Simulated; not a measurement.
A 6-atom cell of LiBeSb started from a crystallographic database at its r2SCAN geometry, run in a plane-wave code at 4 levels of theory. No spin polarisation and no zero-point or thermal motion.

The LDA input:
```yaml
crystal:
  lattice:
    - [4.1627016644, 0.0, 0.0]
    - [-2.0813508322, 3.6050053897, 0.0]
    - [0.0, 0.0, 6.7690431596]
  atoms:
    - { symbol: Li, position: [0.0, 0.0, 0.1544653593] }
    - { symbol: Li, position: [0.0, 0.0, 0.6544653593] }
    - { symbol: Be, position: [0.3333333333, 0.6666666667, 0.0060253962] }
    - { symbol: Be, position: [0.6666666667, 0.3333333333, 0.5060253962] }
    - { symbol: Sb, position: [0.3333333333, 0.6666666667, 0.3895092446] }
    - { symbol: Sb, position: [0.6666666667, 0.3333333333, 0.8895092446] }
kpoints:
  mp_grid: { grid: [12, 12, 4] }
  band_path:
    path:
      - [0.0, 0.0, 0.0]
      - [0.5, 0.0, 0.0]
      - [0.3333333333, 0.3333333333, 0.0]
      - [0.0, 0.0, 0.5]
      - [0.5, 0.0, 0.5]
      - [0.3333333333, 0.3333333333, 0.5]
      - [0.0, 0.5, 0.0]
    npoints: 1
hamiltonian:
  xc: lda
scf:
  occupations: { method: fixed }
  n_extra_bands: 5
output:
  forces: true
  stress: true
  eigenvalues: true
```

Main results, then, where recorded, the levels near the gap in eV from the Fermi energy (columns number the bands from 0), one row a point of the path (Γ, M, K, A, L, H, M):
```
Crystal: 6 atoms, lattice volume = 101.580 Å³
Symmetry: 12 space group operations
Space group: P63mc (ITA 186)
```
```
Basis set: ecut = 420 eV, 1985 PW (Γ)
k-points: 57 of 576 (time reversal used)
SCF converged after 6 iterations
Free energy (F): -13253.109578 eV
Fermi energy:    7.967007 eV
--- Forces (eV/Å), atoms counted from 1 ---
  atom   1  Li      0.00000      0.00000    -0.00751
  atom   2  Li      0.00000      0.00000    -0.00751
  atom   3  Be      0.00000      0.00000      0.00900
  atom   4  Be      0.00000      0.00000      0.00900
  atom   5  Sb      0.00000      0.00000    -0.00147
  atom   6  Sb      0.00000      0.00000    -0.00147
--- Stress (GPa, compression-positive) ---
       -3.424668       0.000000       0.000000
        0.000000      -3.424668       0.000000
        0.000000       0.000000      -3.359748
  P = ⅓ Tr σ = -3.4030 GPa (-34.030 kbar)
```
```tsv
band_16	band_17	band_18	band_19	band_20	band_21	band_22
-1.394	-0.101	-0.101	0.000	1.296	1.296	1.523
-4.350	-3.267	-2.510	-1.391	0.933	1.771	2.262
-4.654	-3.704	-3.426	-3.426	1.282	4.150	4.150
-0.850	-0.850	-0.850	-0.850	2.065	2.065	2.078
-2.561	-2.561	-2.269	-2.269	1.353	1.353	1.681
-4.407	-4.407	-1.663	-1.663	1.492	1.492	3.189
-4.350	-3.267	-2.510	-1.391	0.933	1.771	2.262
```

With LDA the valence top lies at Γ and the conduction bottom at M, 0.93 eV higher; the smallest vertical gap, at Γ, is 1.30 eV.

Task: Another run on the same cell gave
```
Basis set: ecut = 420 eV, 1985 PW (Γ)
k-points: 14 of 72
hybrid outer 1: dexx = +7.313e-3 eV, tail = 3.19e-5 eV
hybrid outer 2: dexx = +3.349e-7 eV, tail = 7.15e-9 eV, Δε = 1.16e-3 eV, ΔF = 2.23e-4 eV/Å
hybrid SCF converged: 2 outer / 10 inner (+3 warm-up)
Free energy (F): -13574.697610 eV
Fermi energy:    7.985965 eV
--- Forces (eV/Å), atoms counted from 1 ---
  atom   1  Li      0.00000      0.00000    -0.01596
  atom   2  Li      0.00000      0.00000    -0.01596
  atom   3  Be      0.00000      0.00000    -0.02246
  atom   4  Be      0.00000      0.00000    -0.02246
  atom   5  Sb      0.00000      0.00000      0.03841
  atom   6  Sb      0.00000      0.00000      0.03841
--- Stress (GPa, compression-positive) ---
       -0.810437       0.000000       0.000000
        0.000000      -0.810437       0.000000
        0.000000       0.000000      -1.028433
  P = ⅓ Tr σ = -0.8831 GPa (-8.831 kbar)
```
```tsv
band_16	band_17	band_18	band_19	band_20	band_21	band_22
-1.556	-0.104	-0.104	0.000	1.770	1.770	2.109
-4.852	-3.625	-2.766	-1.563	1.333	2.347	2.815
-5.262	-4.101	-3.783	-3.783	1.697	5.068	5.068
-0.945	-0.945	-0.945	-0.945	2.609	2.609	2.609
-2.836	-2.836	-2.501	-2.501	1.847	1.847	2.139
-4.910	-4.910	-1.853	-1.853	2.016	2.016	3.806
-4.852	-3.625	-2.766	-1.563	1.333	2.347	2.815
```
Which level of theory and mesh gave it?

Result: It is HSE06, judged by the exchange loop and the size of the gap (a near hybrid could fit too), on 6×6×2; the blocks that differ from the first input, but for the band path:
```yaml
kpoints:
  mp_grid: { grid: [6, 6, 2] }
hamiltonian:
  xc: hse06
```
The HSE06 gap is indirect, 1.33 eV (Γ to M), below the direct gap of 1.77 eV at Γ. With the atoms held, the mean pressure is -0.9 GPa (compression positive). The stress of a hybrid is loosely converged here.

Task: In the first input these blocks are replaced (the band path and keys that only write files left aside):
```yaml
crystal:
  host: atoms
kpoints:
  mp_grid: { grid: [6, 6, 2] }
hamiltonian:
  xc:
    exchange: pbe
    correlation: pbe
    exx: { coeff: inverse_dielectric }
```
What comes out?

Result:
```
ε∞ on k-mesh 6×6×4 of a primitive cell: xx 12.8569, yy 12.8569, zz 13.8206; 3/Tr ε∞, of that cell with its empty space = 0.07588306288167934
Basis set: ecut = 420 eV, 1985 PW (Γ)
k-points: 14 of 72
Exchange kernel: α = 0.0759, full range, Wigner–Seitz truncation, v(0) = 12590.5332 eV·Å³, q-mesh 6×6×2
hybrid outer 1: dexx = +3.836e-4 eV, tail = 4.27e-7 eV
hybrid outer 2: dexx = +1.112e-9 eV, tail = 1.49e-9 eV, Δε = 3.05e-4 eV, ΔF = 6.10e-5 eV/Å
hybrid SCF converged: 2 outer / 9 inner (+3 warm-up)
Free energy (F): -13567.761084 eV
Fermi energy:    8.079403 eV
--- Forces (eV/Å), atoms counted from 1 ---
  atom   1  Li      0.00000      0.00000    -0.02417
  atom   2  Li      0.00000      0.00000    -0.02417
  atom   3  Be      0.00000      0.00000    -0.01086
  atom   4  Be      0.00000      0.00000    -0.01086
  atom   5  Sb      0.00000      0.00000      0.03504
  atom   6  Sb      0.00000      0.00000      0.03504
--- Stress (GPa, compression-positive) ---
       -0.111882       0.000000       0.000000
        0.000000      -0.111882       0.000000
        0.000000       0.000000      -0.356246
  P = ⅓ Tr σ = -0.1933 GPa (-1.933 kbar)
```
```tsv
band_16	band_17	band_18	band_19	band_20	band_21	band_22
-1.467	-0.101	-0.101	0.000	1.594	1.594	1.875
-4.571	-3.421	-2.637	-1.471	1.193	2.122	2.611
-4.929	-3.880	-3.586	-3.586	1.550	4.657	4.657
-0.895	-0.895	-0.895	-0.895	2.408	2.408	2.408
-2.683	-2.683	-2.374	-2.374	1.669	1.669	1.965
-4.631	-4.631	-1.752	-1.752	1.824	1.824	3.554
-4.571	-3.421	-2.637	-1.471	1.193	2.122	2.611
```
The DDH-PBE0 gap is indirect, 1.19 eV (Γ to M), below the direct gap of 1.59 eV at Γ. The mean stress, -0.2 GPa, is small, and the program warns that its thresholds are loose for a hybrid's stress.

PBE0. Against the first input these blocks differ (the band path and keys that only write files left aside):
```yaml
kpoints:
  mp_grid: { grid: [6, 6, 2] }
hamiltonian:
  xc: pbe0
```

```
Basis set: ecut = 420 eV, 1985 PW (Γ)
k-points: 14 of 72
Exchange kernel: α = 0.2500, full range, Wigner–Seitz truncation, v(0) = 12590.5332 eV·Å³, q-mesh 6×6×2
hybrid outer 1: dexx = +1.261e-2 eV, tail = 4.09e-5 eV
hybrid outer 2: dexx = +1.468e-6 eV, tail = 1.15e-8 eV, Δε = 2.28e-3 eV, ΔF = 1.23e-4 eV/Å
hybrid SCF converged: 2 outer / 11 inner (+3 warm-up)
Free energy (F): -13573.244914 eV
Fermi energy:    7.687769 eV
--- Forces (eV/Å), atoms counted from 1 ---
  atom   1  Li      0.00000      0.00000    -0.01765
  atom   2  Li      0.00000      0.00000    -0.01765
  atom   3  Be      0.00000      0.00000    -0.02076
  atom   4  Be      0.00000      0.00000    -0.02076
  atom   5  Sb      0.00000      0.00000      0.03841
  atom   6  Sb      0.00000      0.00000      0.03841
--- Stress (GPa, compression-positive) ---
       -0.833508       0.000000       0.000000
        0.000000      -0.833508       0.000000
        0.000000       0.000000      -1.032274
  P = ⅓ Tr σ = -0.8998 GPa (-8.998 kbar)
```
```tsv
band_16	band_17	band_18	band_19	band_20	band_21	band_22
-1.578	-0.106	-0.106	0.000	2.373	2.373	2.735
-4.967	-3.702	-2.825	-1.597	1.961	2.972	3.455
-5.373	-4.203	-3.870	-3.870	2.328	5.748	5.748
-0.959	-0.959	-0.959	-0.959	3.234	3.234	3.234
-2.897	-2.897	-2.559	-2.559	2.470	2.470	2.774
-5.023	-5.023	-1.896	-1.896	2.644	2.644	4.462
-4.967	-3.702	-2.825	-1.597	1.961	2.972	3.455
```

With PBE0 the valence top lies at Γ and the conduction bottom at M, 1.96 eV higher; the smallest vertical gap, at Γ, is 2.37 eV. With the atoms held, the mean pressure is -0.9 GPa (compression positive). The stress of a hybrid is loosely converged here.

Small level splittings and stresses of the hybrids carry the error of their coarser meshes.

Totals of different functionals can't be compared.

Spin-orbit coupling is left out, which matters wherever the heavy atoms make up the band edges.

The meshes of the hybrids are coarse, so their gaps aren't converged to the digits shown.

Run times: 8 timed runs behind this (inputs of 6 atoms) took 7.6 s to 3.5 min of wall time each (median 32 s), on 2 threads of AMD EPYC 7R13 (Zen 3), plus one NVIDIA H100 GPU for 3 of the runs. Among them: LDA single point, 7.6 s on 2 threads; PBE band structure, 11 s on 2 threads; PBE relaxation, 12 s on 2 threads; r2SCAN relaxation, 23 s on 2 threads; HSE06 single point, 41 s on one NVIDIA H100 GPU, with 2 threads; PBE0 single point, 47 s on one NVIDIA H100 GPU, with 2 threads. This isn't a like-for-like benchmark. The machines were shared, and the program was a development build.
